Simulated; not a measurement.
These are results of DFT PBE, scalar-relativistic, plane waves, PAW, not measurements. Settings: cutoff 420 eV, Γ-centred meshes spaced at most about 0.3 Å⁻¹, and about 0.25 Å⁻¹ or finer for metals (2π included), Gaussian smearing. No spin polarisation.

These are static total energies at zero pressure.

Question: Order these relaxed structures of LiSi by energy, lowest first, with the energy over the lowest of them.
A.

```xyz
2
Lattice="0.0000 2.5627 2.5627 2.5627 0.0000 2.5627 2.5627 2.5627 0.0000" Properties=species:S:1:pos:R:3 pbc="T T T"
Li    0.0000    0.0000    0.0000
Si    2.5627    2.5627    2.5627
```

B.

```xyz
8
Lattice="4.8754 0.0000 0.0000 0.0000 4.8754 0.0000 0.0000 0.0000 4.8754" Properties=species:S:1:pos:R:3 pbc="T T T"
Li    0.7244    0.7244    0.7244
Li    1.7133    4.1511    3.1621
Li    3.1621    1.7133    4.1511
Li    4.1511    3.1621    1.7133
Si    4.1688    4.1688    4.1688
Si    3.1443    0.7066    1.7311
Si    1.7311    3.1443    0.7066
Si    0.7066    1.7311    3.1443
```

C.

```xyz
4
Lattice="2.0022 -4.6565 0.0000 2.0022 4.6565 0.0000 0.0000 0.0000 3.7025" Properties=species:S:1:pos:R:3 pbc="T T T"
Li    2.0022   -3.3630    2.7769
Li    2.0022    3.3630    0.9256
Si    2.0022   -0.7071    2.7769
Si    2.0022    0.7071    0.9256
```

D.

```xyz
8
Lattice="5.5583 0.0000 0.0000 0.0000 3.7941 0.0000 -1.6989 0.0000 6.0142" Properties=species:S:1:pos:R:3 pbc="T T T"
Li    2.3144    2.8456    3.9921
Li    0.3808    0.9485    5.0096
Li    1.5450    0.9485    2.0221
Li    3.4786    2.8456    1.0046
Si    0.5826    2.8456    0.4808
Si    3.2767    0.9485    5.5334
Si    3.9658    0.9485    3.1181
Si   -0.1064    2.8456    2.8961
```

Answer: D (0 meV/atom), C (40 meV/atom), B (238 meV/atom), A (696 meV/atom). Forms: D P2_1/m; C CrB type, Cmcm; B FeSi (B20) type, P2_13; A rock salt type, Fm-3m. Counting Si atoms around Li (those within 1.25 times the shortest such distance or 1.15 times the sum of covalent radii; a slash parts the counts of unlike sites): D has Li 5/7; C has Li 7; B has Li 7; A has Li 6. D holds Si–Si nets (shortest 2.42 Å); C holds Si–Si chains (shortest 2.33 Å) (bonds between like non-metal atoms; other contacts aren't counted). Origin: A, B and C, invented; D, invented, then shaken at random and relaxed again. The lowest form computed isn't among them: it has space group I4_1/a (No. 88), 15.7 Å³/atom, is reached from a measured cell (COD) and lies 39 meV/atom below the best shown.

Cells relaxed within their symmetry can be saddle points. Some candidate types were left out of the draw beforehand, so a known form may be missing.
